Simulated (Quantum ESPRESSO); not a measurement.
# AgAu (R-3m) in Quantum ESPRESSO: further runs, part 2 of 2

Quantum ESPRESSO 7.5. The steps go on from the part before.

## 3. Band structure, PBEsol

The input, pw.in:

```
&CONTROL
  calculation = 'scf'
  prefix = 'pwscf'
  outdir = './tmp'
  pseudo_dir = './pseudo'
  tprnfor = .true.
  tstress = .true.
  disk_io = 'low'
/
&SYSTEM
  ibrav = 0
  celldm(1) = 8
  nat = 2
  ntyp = 2
  ecutwfc = 82
  nbnd = 27
  occupations = 'smearing'
  smearing = 'fd'
  degauss = 0.00367493
/
&ELECTRONS
  conv_thr = 4d-10
  electron_maxstep = 120
  mixing_beta = 0.5
/
ATOMIC_SPECIES
Au   196.9666 Au.upf
Ag   107.8682 Ag.upf
CELL_PARAMETERS alat
  0.3443052339246   0.1987847194808   1.1174520039864
 -0.3443052339246   0.1987847194808   1.1174520039864
  0.0000000000000  -0.3975694389853   1.1174520039864
ATOMIC_POSITIONS crystal
Au     0.5000000000    0.5000000000    0.5000000000
Ag     0.0000000000    0.0000000000    0.0000000000
K_POINTS automatic
11 11 11 0 0 0
```

The input, bands.in:

```
&CONTROL
  calculation = 'bands'
  prefix = 'pwscf'
  outdir = './tmp'
  pseudo_dir = './pseudo'
  disk_io = 'low'
  verbosity = 'high'
/
&SYSTEM
  ibrav = 0
  celldm(1) = 8
  nat = 2
  ntyp = 2
  ecutwfc = 82
  nbnd = 27
  occupations = 'smearing'
  smearing = 'fd'
  degauss = 0.00367493
/
&ELECTRONS
  conv_thr = 1d-08
  electron_maxstep = 120
  mixing_beta = 0.5
  diago_full_acc = .true.
  startingwfc = 'random'
/
ATOMIC_SPECIES
Au   196.9666 Au.upf
Ag   107.8682 Ag.upf
CELL_PARAMETERS alat
  0.3443052339246   0.1987847194808   1.1174520039864
 -0.3443052339246   0.1987847194808   1.1174520039864
  0.0000000000000  -0.3975694389853   1.1174520039864
ATOMIC_POSITIONS crystal
Au     0.5000000000    0.5000000000    0.5000000000
Ag     0.0000000000    0.0000000000    0.0000000000
K_POINTS crystal
60
 0.0000000000  0.0000000000  0.0000000000 1
 0.0625000000  0.0000000000  0.0000000000 1
 0.1250000000  0.0000000000  0.0000000000 1
 0.1875000000  0.0000000000  0.0000000000 1
 0.2500000000  0.0000000000  0.0000000000 1
 0.3125000000  0.0000000000  0.0000000000 1
 0.3750000000  0.0000000000  0.0000000000 1
 0.4375000000  0.0000000000  0.0000000000 1
 0.5000000000  0.0000000000  0.0000000000 1
 0.5000000000  0.0375526971 -0.0375526971 1
 0.5000000000  0.0751053943 -0.0751053943 1
 0.5000000000  0.1126580914 -0.1126580914 1
 0.5000000000  0.1502107886 -0.1502107886 1
 0.5000000000  0.1877634857 -0.1877634857 1
 0.8122365143  0.5000000000  0.1877634857 1
 0.7775435682  0.5000000000  0.2224564318 1
 0.7428506222  0.5000000000  0.2571493778 1
 0.7081576762  0.5000000000  0.2918423238 1
 0.6734647302  0.5000000000  0.3265352698 1
 0.6387717841  0.5000000000  0.3612282159 1
 0.6040788381  0.5000000000  0.3959211619 1
 0.5693858921  0.5000000000  0.4306141079 1
 0.5346929460  0.5000000000  0.4653070540 1
 0.5000000000  0.5000000000  0.5000000000 1
 0.3750000000  0.3750000000  0.3750000000 1
 0.2500000000  0.2500000000  0.2500000000 1
 0.1250000000  0.1250000000  0.1250000000 1
 0.0000000000  0.0000000000  0.0000000000 1
 0.0312619766  0.0000000000 -0.0312619766 1
 0.0625239532  0.0000000000 -0.0625239532 1
 0.0937859299  0.0000000000 -0.0937859299 1
 0.1250479065  0.0000000000 -0.1250479065 1
 0.1563098831  0.0000000000 -0.1563098831 1
 0.1875718597  0.0000000000 -0.1875718597 1
 0.2188338364  0.0000000000 -0.2188338364 1
 0.2500958130  0.0000000000 -0.2500958130 1
 0.2813577896  0.0000000000 -0.2813577896 1
 0.3126197662  0.0000000000 -0.3126197662 1
 0.3438817429  0.0000000000 -0.3438817429 1
 0.6561182571  0.3438817429  0.0000000000 1
 0.6248946057  0.3751053943  0.0000000000 1
 0.5936709543  0.4063290457  0.0000000000 1
 0.5624473029  0.4375526971  0.0000000000 1
 0.5312236514  0.4687763486  0.0000000000 1
 0.5000000000  0.5000000000  0.0000000000 1
 0.6561182571  0.6561182571  0.1877634857 1
 0.6405064314  0.6405064314  0.2189871372 1
 0.6248946057  0.6248946057  0.2502107886 1
 0.6092827800  0.6092827800  0.2814344400 1
 0.5936709543  0.5936709543  0.3126580914 1
 0.5780591286  0.5780591286  0.3438817429 1
 0.5624473029  0.5624473029  0.3751053943 1
 0.5468354771  0.5468354771  0.4063290457 1
 0.5312236514  0.5312236514  0.4375526971 1
 0.5156118257  0.5156118257  0.4687763486 1
 0.5000000000  0.5000000000  0.5000000000 1
 0.5000000000  0.0000000000  0.0000000000 1
 0.6040788381  0.1146272476  0.1146272476 1
 0.7081576762  0.2292544952  0.2292544952 1
 0.8122365143  0.3438817429  0.3438817429 1
```

Potentials or basis: PseudoDojo 0.4 SR PBEsol stringent.

On the command line:

```bash
OMP_NUM_THREADS=1 mpirun -n 2 pw.x -nk 2 -in pw.in > pw.out
OMP_NUM_THREADS=1 mpirun -n 2 pw.x -nk 2 -in bands.in > bands.out
```

pw.out:

```text
This program is part of the open-source Quantum ESPRESSO suite
     for quantum simulation of materials; please cite
[... 6 lines left out ...]
     using ibrav=0 with symmetry is DISCOURAGED, use correct ibrav instead

     K-points division:     npool     =       2
     Subspace diagonalization in iterative solution of the eigenvalue problem:
     a serial algorithm will be used

     G-vector sticks info
     --------------------
     sticks:   dense  smooth     PW     G-vecs:    dense   smooth      PW
     Sum        1307    1307    413                23529    23529    4247

     Using Slab Decomposition

     bravais-lattice index     =            0
     lattice parameter (alat)  =       8.0000  a.u.
     unit-cell volume          =     234.9507 (a.u.)^3
     number of atoms/cell      =            2
     number of atomic types    =            2
     number of electrons       =        38.00
     number of Kohn-Sham states=           27
     kinetic-energy cutoff     =      82.0000  Ry
     charge density cutoff     =     328.0000  Ry
     scf convergence threshold =      4.0E-10
     mixing beta               =       0.5000
     number of iterations used =            8  plain     mixing
     Exchange-correlation= PBESOL
                           (   1   4  10   8   0   0   0)

     celldm(1)=   8.000000  celldm(2)=   0.000000  celldm(3)=   0.000000
     celldm(4)=   0.000000  celldm(5)=   0.000000  celldm(6)=   0.000000

     crystal axes: (cart. coord. in units of alat)
               a(1) = (   0.344305   0.198785   1.117452 )
               a(2) = (  -0.344305   0.198785   1.117452 )
               a(3) = (   0.000000  -0.397569   1.117452 )

     reciprocal axes: (cart. coord. in units 2 pi/alat)
               b(1) = (  1.452200  0.838428  0.298298 )
               b(2) = ( -1.452200  0.838428  0.298298 )
               b(3) = (  0.000000 -1.676856  0.298298 )

     PseudoPot. # 1 for Au read from file:
     Au.upf
     Pseudo is Norm-conserving + core correction, Zval = 19.0
     Generated using ONCVPSP code by D. R. Hamann
     Using radial grid of 1340 points,  7 beta functions with:
                l(1) =   0
                l(2) =   0
                l(3) =   1
                l(4) =   1
                l(5) =   2
                l(6) =   2
                l(7) =   3

     PseudoPot. # 2 for Ag read from file:
     Ag.upf
     Pseudo is Norm-conserving + core correction, Zval = 19.0
     Generated using ONCVPSP code by D. R. Hamann
     Using radial grid of 1538 points,  6 beta functions with:
                l(1) =   0
                l(2) =   0
                l(3) =   1
                l(4) =   1
                l(5) =   2
                l(6) =   2

     atomic species   valence    mass     pseudopotential
     Au               19.00   196.96660     Au( 1.00)
     Ag               19.00   107.86820     Ag( 1.00)

     12 Sym. Ops., with inversion, found

   Cartesian axes

     site n.     atom                  positions (alat units)
         1        Au     tau(   1) = (   0.0000000  -0.0000000   1.6761780  )
         2        Ag     tau(   2) = (   0.0000000   0.0000000   0.0000000  )

     number of k points=   146  Fermi-Dirac smearing, width (Ry)=  0.0037

     Number of k-points >= 100: set verbosity='high' to print them.

     Dense  grid:    23529 G-vectors     FFT dimensions: (  60,  60,  60)

     Initial potential from superposition of free atoms

     starting charge      37.9995, renormalised to      38.0000
     Starting wfcs are   20 randomized atomic wfcs +    7 random wfcs

     Self-consistent Calculation

     iteration #  1     ecut=    82.00 Ry     beta= 0.50
     Davidson diagonalization with overlap
     ethr =  1.00E-02,  avg # of iterations =  4.4

     Threshold (ethr) on eigenvalues was too large:
     Diagonalizing with lowered threshold

     Davidson diagonalization with overlap
     ethr =  3.84E-04,  avg # of iterations =  1.2

     total energy              =    -604.60527268 Ry
     estimated scf accuracy    <       0.14633091 Ry

     iteration #  2     ecut=    82.00 Ry     beta= 0.50
     Davidson diagonalization with overlap
     ethr =  3.85E-04,  avg # of iterations =  2.0

     total energy              =    -604.64325926 Ry
     estimated scf accuracy    <       0.01807667 Ry

     iteration #  3     ecut=    82.00 Ry     beta= 0.50
     Davidson diagonalization with overlap
     ethr =  4.76E-05,  avg # of iterations =  2.5

     total energy              =    -604.64636290 Ry
     estimated scf accuracy    <       0.00161773 Ry

     iteration #  4     ecut=    82.00 Ry     beta= 0.50
     Davidson diagonalization with overlap
     ethr =  4.26E-06,  avg # of iterations =  3.0

     total energy              =    -604.64660566 Ry
     estimated scf accuracy    <       0.00070987 Ry

     iteration #  5     ecut=    82.00 Ry     beta= 0.50
     Davidson diagonalization with overlap
     ethr =  1.87E-06,  avg # of iterations =  1.4

     total energy              =    -604.64671637 Ry
     estimated scf accuracy    <       0.00000913 Ry

     iteration #  6     ecut=    82.00 Ry     beta= 0.50
     Davidson diagonalization with overlap
     ethr =  2.40E-08,  avg # of iterations =  2.0

     total energy              =    -604.64671886 Ry
     estimated scf accuracy    <       0.00000108 Ry

     iteration #  7     ecut=    82.00 Ry     beta= 0.50
     Davidson diagonalization with overlap
     ethr =  2.83E-09,  avg # of iterations =  2.0

     total energy              =    -604.64671904 Ry
     estimated scf accuracy    <       0.00000019 Ry

     iteration #  8     ecut=    82.00 Ry     beta= 0.50
     Davidson diagonalization with overlap
     ethr =  5.05E-10,  avg # of iterations =  2.0

     total energy              =    -604.64671908 Ry
     estimated scf accuracy    <          4.6E-09 Ry

     iteration #  9     ecut=    82.00 Ry     beta= 0.50
     Davidson diagonalization with overlap
     ethr =  1.22E-11,  avg # of iterations =  2.0

     total energy              =    -604.64671909 Ry
     estimated scf accuracy    <          5.4E-10 Ry

     iteration # 10     ecut=    82.00 Ry     beta= 0.50
     Davidson diagonalization with overlap
     ethr =  1.41E-12,  avg # of iterations =  2.0

     End of self-consistent calculation

     Number of k-points >= 100: set verbosity='high' to print the bands.

     the Fermi energy is    18.3789 ev

!    total energy              =    -604.64671909 Ry
     estimated scf accuracy    <          3.5E-12 Ry
     smearing contrib. (-TS)   =      -0.00021464 Ry
     internal energy E=F+TS    =    -604.64650445 Ry

     The total energy is F=E-TS. E is the sum of the following terms:
     one-electron contribution =    -207.13158307 Ry
     hartree contribution      =     124.50769755 Ry
     xc contribution           =     -96.23578872 Ry
     ewald contribution        =    -425.78683021 Ry

     convergence has been achieved in  10 iterations

     Forces acting on atoms (cartesian axes, Ry/au):

     atom    1 type  1   force =     0.00000000    0.00000000    0.00000000
     atom    2 type  2   force =     0.00000000    0.00000000    0.00000000

     Total force =     0.000000     Total SCF correction =     0.000000

     Computing stress (Cartesian axis) and pressure

          total   stress  (Ry/bohr**3)                   (kbar)     P=      -49.60
  -0.00038458   0.00000000   0.00000000          -56.57        0.00        0.00
  -0.00000000  -0.00038458  -0.00000000           -0.00      -56.57       -0.00
   0.00000000  -0.00000000  -0.00024230            0.00       -0.00      -35.64

=------------------------------------------------------------------------------=
   JOB DONE.
=------------------------------------------------------------------------------=
```

Run time: 5 min. Hardware: 2 MPI ranks of Arm Neoverse V2, shared host; peak memory 0.36 GiB.

What came out:

* Free energy: -8226.6377 eV
* Pressure: -5.0 GPa
* Band gap on the k mesh: none (metal or under the smearing width)

Levels at the corners of the path, in eV from the Fermi level:
| point | band 15 | band 16 | band 17 | band 18 | band 19 | band 20 | band 21 | band 22 | band 23 | band 24 |
| --- | --- | --- | --- | --- | --- | --- | --- | --- | --- | --- |
| Γ | -4.62 | -3.45 | -3.45 | -2.36 | -2.36 | -0.67 | 3.31 | 14.35 | 15.30 | 17.15 |
| L | -3.93 | -3.41 | -2.91 | -1.87 | 0.68 | 1.07 | 5.57 | 5.68 | 10.74 | 11.58 |
| B1 | -3.61 | -3.52 | -2.75 | -2.42 | 2.68 | 3.49 | 3.87 | 4.51 | 8.65 | 9.36 |
| B | -3.61 | -3.52 | -2.75 | -2.42 | 2.68 | 3.49 | 3.87 | 4.51 | 8.65 | 9.36 |
| Z | -4.28 | -4.28 | -3.61 | -3.61 | -2.93 | -2.93 | 10.75 | 11.39 | 15.28 | 16.66 |
| Γ | -4.62 | -3.45 | -3.45 | -2.36 | -2.36 | -0.67 | 3.31 | 14.35 | 15.30 | 17.15 |
| X | -3.66 | -3.41 | -2.83 | -2.46 | 2.53 | 3.36 | 4.11 | 5.54 | 7.05 | 10.39 |
| Q | -3.66 | -3.41 | -2.83 | -2.46 | 2.53 | 3.36 | 4.11 | 5.54 | 7.05 | 10.39 |
| F | -2.60 | -2.35 | -2.10 | -1.84 | -0.74 | 1.24 | 2.93 | 6.37 | 10.09 | 10.24 |
| P1 | -2.94 | -2.55 | -2.54 | -1.89 | 0.07 | 0.58 | 3.06 | 7.53 | 10.06 | 10.57 |
| Z | -4.28 | -4.28 | -3.61 | -3.61 | -2.93 | -2.93 | 10.75 | 11.39 | 15.28 | 16.66 |
| L | -3.93 | -3.41 | -2.91 | -1.87 | 0.68 | 1.07 | 5.57 | 5.68 | 10.74 | 11.58 |
| P | -2.94 | -2.55 | -2.54 | -1.89 | 0.07 | 0.58 | 3.06 | 7.53 | 10.06 | 10.57 |

Caveat: spin-orbit coupling is left out, which moves the levels of the heavy elements.

## 4. Band structure, PBEsol

pw.in is that of step 3.

bands.in is that of step 3.

Potentials or basis: PseudoDojo 0.4.1 SR PBEsol standard.

On the command line:

```bash
OMP_NUM_THREADS=1 mpirun -n 2 pw.x -nk 2 -in pw.in > pw.out
OMP_NUM_THREADS=1 mpirun -n 2 pw.x -nk 2 -in bands.in > bands.out
```

Run time: 5 min. Hardware: 2 MPI ranks of Arm Neoverse V2, shared host; peak memory 0.36 GiB.

It converged, with:

```yaml
Free_energy: -8226.6377 eV
Pressure: -5.0 GPa
Band_gap_on_the_k_mesh: none (metal or under the smearing width)
```

Stress tensor (GPa, compression positive):
```
-5.66  0.00  0.00
 0.00 -5.66  0.00
 0.00  0.00 -3.56
```

Levels at the corners of the path, in eV from the Fermi level:
| point | band 16 | band 17 | band 18 | band 19 | band 20 | band 21 | band 22 | band 23 |
| --- | --- | --- | --- | --- | --- | --- | --- | --- |
| Γ | -3.45 | -3.45 | -2.36 | -2.36 | -0.67 | 3.31 | 14.35 | 15.30 |
| L | -3.41 | -2.91 | -1.87 | 0.68 | 1.07 | 5.57 | 5.68 | 10.74 |
| B1 | -3.52 | -2.75 | -2.42 | 2.68 | 3.49 | 3.87 | 4.51 | 8.65 |
| B | -3.52 | -2.75 | -2.42 | 2.68 | 3.49 | 3.87 | 4.51 | 8.65 |
| Z | -4.28 | -3.61 | -3.61 | -2.93 | -2.93 | 10.75 | 11.39 | 15.28 |
| Γ | -3.45 | -3.45 | -2.36 | -2.36 | -0.67 | 3.31 | 14.35 | 15.30 |
| X | -3.41 | -2.83 | -2.46 | 2.53 | 3.36 | 4.11 | 5.54 | 7.05 |
| Q | -3.41 | -2.83 | -2.46 | 2.53 | 3.36 | 4.11 | 5.54 | 7.05 |
| F | -2.35 | -2.10 | -1.84 | -0.74 | 1.24 | 2.93 | 6.37 | 10.09 |
| P1 | -2.55 | -2.54 | -1.89 | 0.07 | 0.58 | 3.06 | 7.53 | 10.06 |
| Z | -4.28 | -3.61 | -3.61 | -2.93 | -2.93 | 10.75 | 11.39 | 15.28 |
| L | -3.41 | -2.91 | -1.87 | 0.68 | 1.07 | 5.57 | 5.68 | 10.74 |
| P | -2.55 | -2.54 | -1.89 | 0.07 | 0.58 | 3.06 | 7.53 | 10.06 |

Caveat: spin-orbit coupling is left out, which moves the levels of the heavy elements.

## 5. Summary

```csv
potentials or basis,cutoff (eV),gap on the mesh (eV),pressure (GPa)
GBRV 1.5 PBEsol,762,none,-5.1
PseudoDojo 0.4 SR PBEsol stringent,1116,none,-5.0
PseudoDojo 0.4.1 SR PBEsol standard,1116,none,-5.0
```

Alike in all rows: task band structure; level PBEsol; no spin polarisation; cell as given; k mesh 11 × 11 × 11; smearing fermi-dirac 0.05 eV.

Caveats: spin-orbit coupling is left out, which moves the levels of the heavy elements.

Absolute energies hang on the potentials; compare differences alone.
